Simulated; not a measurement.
# Two inputs for KMo3S3

This input was run with an electronic-structure code:

```yaml
crystal:
  lattice:
    - [8.859091163, 0.0, 0.0]
    - [-4.4295455815, 7.6721980016, 0.0]
    - [0.0, 0.0, 4.42262273]
  atoms:
    - { symbol: K, position: [0.3333333333, 0.6666666667, 0.75] }
    - { symbol: K, position: [0.6666666667, 0.3333333333, 0.25] }
    - { symbol: Mo, position: [0.03246174, 0.84677582, 0.75] }
    - { symbol: Mo, position: [0.81431408, 0.96753826, 0.75] }
    - { symbol: Mo, position: [0.15322418, 0.18568592, 0.75] }
    - { symbol: Mo, position: [0.96753826, 0.15322418, 0.25] }
    - { symbol: Mo, position: [0.18568592, 0.03246174, 0.25] }
    - { symbol: Mo, position: [0.84677582, 0.81431408, 0.25] }
    - { symbol: S, position: [0.35234975, 0.06399598, 0.75] }
    - { symbol: S, position: [0.71164623, 0.64765025, 0.75] }
    - { symbol: S, position: [0.93600402, 0.28835377, 0.75] }
    - { symbol: S, position: [0.64765025, 0.93600402, 0.25] }
    - { symbol: S, position: [0.28835377, 0.35234975, 0.25] }
    - { symbol: S, position: [0.06399598, 0.71164623, 0.25] }
kpoints:
  mp_grid: { grid: [5, 5, 8] }
scf:
  occupations: { method: fermi_dirac, width: 0.05 }
  max_iter: 50
hamiltonian:
  xc: pbe
  pseudopotentials: { kind: paw }
output:
  forces: true
  stress: true
  populations: true
  efg:
    quadrupole_moments_barn: { K: 0.0603, Mo: -0.022, S: -0.0694 }
    contact_densities: true
basis:
  ecutrho_ratio: 1
```

```sh
dft run input.yaml --threads 1 --pin off --max-ram 2560MiB --backend cpu --events-out ev --progress --plain --runs-dir out
```

It converged. Of its output the block on the nuclei alone is shown, without the SCF iterations, energies, forces and stress (one atom of each set):

```
--- PAW observables at the nuclei: V_zz in 10²¹ V/m², potentials from the cell's mean, atoms counted from 1 ---
  atom   1  K  V_zz =    +0.334286   η = 0.0000   by run symmetry: allowed   C_q = +0.4874 MHz
            electrostatic potential = -2069.375374 V   contact ρ = 34765.818547 e/Å³
  atom   3  Mo V_zz =    +5.628550   η = 0.4902   by run symmetry: allowed   C_q = -2.9942 MHz
            electrostatic potential = -6351.310991 V   contact ρ = 595244.346734 e/Å³
  atom   9  S  V_zz =    -2.929268   η = 0.0073   by run symmetry: allowed   C_q = +4.9156 MHz
            electrostatic potential = -1635.703934 V   contact ρ = 19767.025139 e/Å³
```

Problem. Can these gradients be trusted, and how do they compare with a run on standard settings?

Solution. No. Against the standard input the change is `basis.ecutrho_ratio`: not typed → 1; `scf.max_iter`: not typed → 50. A site carries the number of its first atom; V_zz in 10²¹ V/m².

```json
{"site": "K", "V_zz standard": "0.68", "η standard": "0.00", "V_zz here": "0.33", "η here": "0.00"}
{"site": "Mo", "V_zz standard": "6.65", "η standard": "0.82", "V_zz here": "5.63", "η here": "0.49"}
{"site": "S", "V_zz standard": "-2.99", "η standard": "0.03", "V_zz here": "-2.93", "η here": "0.01"}
```

The largest change of V_zz is on Mo, from 6.65 to 5.63. In per cent, |V_zz| changes by -15 on Mo, -2 on S (all sites that start above 2). Where |V_zz| stays above 0.1, η moves most on Mo, from 0.82 to 0.49. Its pressure is 7 GPa, against 2 GPa in the reference run. SCF iterations: 7 and 8. New warnings: cutoff below recommended. The changed input holds a density cutoff far too low, so its numbers aren't properties of the crystal.

On the reference run: The largest force is 0.4 eV/Å, so the atoms aren't at the calculated equilibrium and relaxing them would move these values. The run finds no gap above 0.1 eV (a metal, or nearly one), so the gradients can move by 10 % or more with the k-mesh. Without spin–orbit coupling (the program notes it for Mo) the gradients can shift by some per cent, and by up to a factor of two, as the program warns.

Time and hardware: of two timed runs behind this (inputs of 14 atoms), the shorter needed 57 s of wall time and the longer 83 s, on one thread of Arm Neoverse V2. The hosts were shared, and the program was a development build.
